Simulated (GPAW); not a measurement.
MoSe2:

```
Mo Se
1.0
     3.28800    0.00000    0.00000
    -1.64400    2.84749    0.00000
     0.00000    0.00000   12.90000
Mo Se
2 4
Direct
  0.66667 0.33333 0.75000
  0.33333 0.66667 0.25000
  0.66667 0.33333 0.37500
  0.33333 0.66667 0.87500
  0.33333 0.66667 0.62500
  0.66667 0.33333 0.12500
```

| Property | Result |
| --- | --- |
| Program | GPAW 26.7.0 |
| Task | relaxation of cell and atoms |
| Functional | RPBE |
| Dispersion | D3 |
| Potentials or basis | the program's PAW data sets (release 1.2.1) made for this functional |
| Cutoff | 600 eV |
| Basis | pw |
| k mesh | 6 × 6 × 2 |
| Occupations | fermi-dirac, width 0.05 eV |
| Spin | no spin polarisation |

At the start: pressure 7.4 GPa; volume 20.13 Å³/atom.

How do energy, volume and symmetry change on relaxing?

Over 9 steps the energy falls by 30.4 meV/atom and the volume is 20.76 Å³/atom (+3.1 %); space group P6_3/mmc (No. 194, to 0.05 Å).

The path:
```
step  energy change (eV)  largest force (eV/Å)  pressure (GPa)  volume (Å³)
   1              0.0000                1.2395            7.35       120.78
   2             -0.1038                0.7648            4.88       121.58
   3             -0.1773                0.0161            0.94       123.04
   4             -0.1782                0.0361            0.62       123.23
   5             -0.1791                0.0659            0.36       123.48
   6             -0.1807                0.0847            0.00       123.99
   7             -0.1819                0.0599           -0.15       124.43
   8             -0.1823                0.0203           -0.06       124.57
   9             -0.1823                0.0050            0.02       124.54
```

Final structure:
```cif
data_structure
_symmetry_space_group_name_H-M 'P 1'
_symmetry_Int_Tables_number 1
_cell_length_a 3.3228
_cell_length_b 3.3228
_cell_length_c 13.0248
_cell_angle_alpha 90.000
_cell_angle_beta 90.000
_cell_angle_gamma 120.000
_cell_volume 124.54
loop_
_atom_site_label
_atom_site_type_symbol
_atom_site_fract_x
_atom_site_fract_y
_atom_site_fract_z
_atom_site_occupancy
Mo1 Mo 0.66667 0.33333 0.75000 1
Mo2 Mo 0.33333 0.66667 0.25000 1
Se1 Se 0.66667 0.33333 0.37822 1
Se2 Se 0.33333 0.66667 0.87822 1
Se3 Se 0.33333 0.66667 0.62178 1
Se4 Se 0.66667 0.33333 0.12178 1
```

Caveat: the k mesh is coarse; the real-space grid changes only in steps as the cell moves.

Run time: the RPBE+D3 cell relaxation behind this (6 atoms in its input) took 7.6 min (wall time) on one thread of Arm Neoverse V1. The host was shared with other jobs, which can slow a run.
